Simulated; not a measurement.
## TaAs2 at several levels of theory

One geometry, relaxed with PBE, and single points on it; plane waves with PAW potentials, scalar-relativistic unless the row names spin-orbit coupling. No spin polarisation. Meshes are on the primitive cell of 6 atoms. Gaps are the least over mesh and band path; pressure is positive in compression. Smearing is Gaussian, 0.10 eV.

```
Ta As
1.0
     4.71793   -1.70953    0.00592
     4.71793    1.70953    0.00592
    -3.89428    0.00000    6.80403
Ta As
2 4
Direct
  0.84300 0.84300 0.80451
  0.15700 0.15700 0.19549
  0.14044 0.14044 0.52755
  0.85956 0.85956 0.47245
  0.59455 0.59455 0.89266
  0.40545 0.40545 0.10734
```

```tsv
level	cutoff (eV)	k mesh	gap (eV)	pressure (GPa)	rough cost with bands (core-min)
PBE	420	12×12×6	0	0.0	8
```

Problem. What does LDA give on the same cell?

Solution.
```
level cutoff (eV) k mesh gap (eV) pressure (GPa) rough cost with bands (core-min)
  LDA          420  12×12×6         0            -8.1                                 7
```

Spin-orbit coupling is left out except in a row that names it, which matters for the bands of heavy elements.

Hardware used for the timed run behind this: one thread of Intel Xeon at 2.7 GHz. The host was shared, and the program was a development build.
